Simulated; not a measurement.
Two inputs for Li2VO2F3

This input was run with an electronic-structure code:

```yaml
crystal:
  lattice:
    - [7.166619, 0.0, 0.0]
    - [0.0, 5.398894, 0.0]
    - [0.0, 0.0, 9.460951]
  atoms:
    - { symbol: Li, position: [0.468021, 0.75, 0.772955] }
    - { symbol: Li, position: [0.64128, 0.25, 0.934686] }
    - { symbol: Li, position: [0.85872, 0.75, 0.434686] }
    - { symbol: Li, position: [0.031979, 0.25, 0.272955] }
    - { symbol: Li, position: [0.968021, 0.75, 0.727045] }
    - { symbol: Li, position: [0.14128, 0.25, 0.565314] }
    - { symbol: Li, position: [0.35872, 0.75, 0.065314] }
    - { symbol: Li, position: [0.531979, 0.25, 0.227045] }
    - { symbol: V, position: [0.714699, 0.25, 0.557014] }
    - { symbol: V, position: [0.785301, 0.75, 0.057014] }
    - { symbol: V, position: [0.214699, 0.25, 0.942986] }
    - { symbol: V, position: [0.285301, 0.75, 0.442986] }
    - { symbol: O, position: [0.644223, 0.992057, 0.086095] }
    - { symbol: O, position: [0.644223, 0.507943, 0.086095] }
    - { symbol: O, position: [0.855777, 0.492057, 0.586095] }
    - { symbol: O, position: [0.855777, 0.007943, 0.586095] }
    - { symbol: O, position: [0.144223, 0.992057, 0.413905] }
    - { symbol: O, position: [0.144223, 0.507943, 0.413905] }
    - { symbol: O, position: [0.355777, 0.492057, 0.913905] }
    - { symbol: O, position: [0.355777, 0.007943, 0.913905] }
    - { symbol: F, position: [0.5, 0.5, 0.5] }
    - { symbol: F, position: [0.5, 0.0, 0.5] }
    - { symbol: F, position: [0.607092, 0.25, 0.737267] }
    - { symbol: F, position: [0.745426, 0.75, 0.851412] }
    - { symbol: F, position: [0.754574, 0.25, 0.351412] }
    - { symbol: F, position: [0.892908, 0.75, 0.237267] }
    - { symbol: F, position: [0.0, 0.5, 0.0] }
    - { symbol: F, position: [0.0, 0.0, 0.0] }
    - { symbol: F, position: [0.107092, 0.25, 0.762733] }
    - { symbol: F, position: [0.245426, 0.75, 0.648588] }
    - { symbol: F, position: [0.254574, 0.25, 0.148588] }
    - { symbol: F, position: [0.392908, 0.75, 0.262733] }
kpoints:
  mp_grid: { grid: [3, 4, 3] }
scf:
  occupations: { method: fermi_dirac, width: 0.02 }
hamiltonian:
  xc: revpbe
  pseudopotentials: { kind: paw }
  dispersion: d4
output:
  forces: true
  stress: true
  populations: true
  efg:
    quadrupole_moments_barn: { Li: -0.0401, V: -0.052, O: -0.02558 }
    contact_densities: true
```

It converged. Of its output the block on the nuclei alone is shown, without the SCF iterations, energies, forces and stress (one atom of each set):

```
--- PAW observables at the nuclei: V_zz in 10²¹ V/m², potentials from the cell's mean, atoms counted from 1 ---
  atom   1  Li V_zz =    -0.116477   η = 0.1686   by run symmetry: allowed   C_q = +0.1129 MHz
            electrostatic potential = -166.435952 V   contact ρ = 94.706753 e/Å³
  atom   2  Li V_zz =    -0.193882   η = 0.9700   by run symmetry: allowed   C_q = +0.1880 MHz
            electrostatic potential = -166.764251 V   contact ρ = 94.808527 e/Å³
  atom   9  V  V_zz =    -5.946292   η = 0.7839   by run symmetry: allowed   C_q = +7.4766 MHz
            electrostatic potential = -2682.939438 V   contact ρ = 66049.439144 e/Å³
  atom  13  O  V_zz =    -3.205456   η = 0.8813   by run symmetry: allowed   C_q = +1.9826 MHz
            electrostatic potential = -618.544971 V   contact ρ = 2162.814289 e/Å³
  atom  21  F  V_zz =    +9.995959   η = 0.2814   by run symmetry: allowed
            electrostatic potential = -735.550974 V   contact ρ = 3131.052322 e/Å³
  atom  23  F  V_zz =    +9.365204   η = 0.1190   by run symmetry: allowed
            electrostatic potential = -734.968323 V   contact ρ = 3131.251065 e/Å³
  atom  24  F  V_zz =    +7.964182   η = 0.5238   by run symmetry: allowed
            electrostatic potential = -734.953790 V   contact ρ = 3130.956977 e/Å³
```

Problem. Can these gradients be trusted, and how do they compare with a run on standard settings?

Solution. As results of these settings, within the limits told below. Against the standard input the change is `hamiltonian.dispersion`: not typed → d4; `hamiltonian.xc`: pbe → revpbe. A site carries the number of its first atom; V_zz in 10²¹ V/m².

| site | atom | V_zz standard | η standard | V_zz here | η here |
| --- | --- | --- | --- | --- | --- |
| Li1 | 1 | -0.12 | 0.18 | -0.12 | 0.17 |
| Li2 | 2 | -0.19 | 0.97 | -0.19 | 0.97 |
| V | 9 | -6.05 | 0.78 | -5.95 | 0.78 |
| O | 13 | -3.13 | 0.97 | -3.21 | 0.88 |
| F21 | 21 | 9.92 | 0.29 | 10.00 | 0.28 |
| F23 | 23 | 9.27 | 0.12 | 9.37 | 0.12 |
| F24 | 24 | 7.89 | 0.53 | 7.96 | 0.52 |

The largest change of V_zz is on V, from -6.05 to -5.95. In per cent, |V_zz| changes by -2 on V, +2 on O, +1 on F (all sites that start above 0.5). The dispersion term itself leaves the density as it is. SCF iterations: 9 and 10.

On the reference run: The largest force is 0.9 eV/Å, so the atoms aren't at the calculated equilibrium and relaxing them would move these values. With these PAW files V_zz is typically within 2 to 3 % of all-electron values, but misses above 10 % occur on Li.

Of two timed runs behind this (inputs of 32 atoms), the shorter needed 79 s of wall time and the longer 84 s, on one thread of Arm Neoverse V1. Launch command: `dft run input.yaml --threads 1 --pin off --max-ram 2560MiB --backend cpu --events-out ev --progress --plain --runs-dir out`. The hosts were shared with other jobs. The program was a development build.
